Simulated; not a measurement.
Al3Pd2:

```
Pd Al
1.0
     4.21215    0.00000    0.00000
    -2.10608    3.64783    0.00000
     0.00000    0.00000    5.17238
Pd Al
2 3
Direct
  0.66667 0.33333 0.84313
  0.33333 0.66667 0.15687
  0.66667 0.33333 0.35507
  0.33333 0.66667 0.64493
  0.00000 0.00000 0.00000
```

The cell comes from a database or a generator and needn't be the stable form of this composition.

- Program: an electronic-structure code
- Task: single point
- Functional: PBE
- Potentials or basis: built-in PAW
- Cutoff: 420 eV (not typed: the program's choice for these potentials)
- k mesh: 7 × 7 × 5
- Occupations: fermi-dirac, width 0.05 eV
- Spin: no spin polarisation

On this cell: pressure 3.0 GPa; largest force 0.086 eV/Å; band gap on the k mesh none (metal or under the smearing width).

The same run follows on a disturbed copy (atoms moved at random, drawn with an rms of 0.05 Å):

```
CELL_PARAMETERS angstrom
4.21215 0.00000 0.00000
-2.10608 3.64783 0.00000
0.00000 0.00000 5.17238
ATOMIC_POSITIONS crystal
Pd 0.66645 0.32831 0.84837
Pd 0.34597 0.66868 0.15249
Al 0.67513 0.32731 0.35550
Al 0.33305 0.66446 0.64983
Al 0.99976 0.99117 0.99979
```

Q: What changes?

A: The energy (extrapolated to zero smearing) moves by +5.8 meV/atom; pressure 3.3 GPa; largest force 0.631 eV/Å; band gap on the k mesh none (metal or under the smearing width).

Forces in eV/Å, atoms in the order of the input:
```
Pd   0.093  0.020 -0.373
Pd  -0.214 -0.268  0.529
Al  -0.087  0.073  0.173
Al   0.089 -0.063 -0.351
Al   0.120  0.238  0.022
```

Stress tensor (GPa, compression positive):
```
 3.61  0.25 -0.45
 0.25  4.00 -0.12
-0.45 -0.12  2.40
```

Cost: of two timed runs behind this (PBE single point; inputs of 5 atoms), the shorter took 1.6 s of wall time and the longer 12 s, on 2 threads of Arm Neoverse V2. Launch command: `dft run input.yaml --threads 2 --pin off --max-ram 5120MiB --backend cpu --events-out ev --progress --plain --runs-dir out`. The hosts were shared with other jobs. The program was a development build.
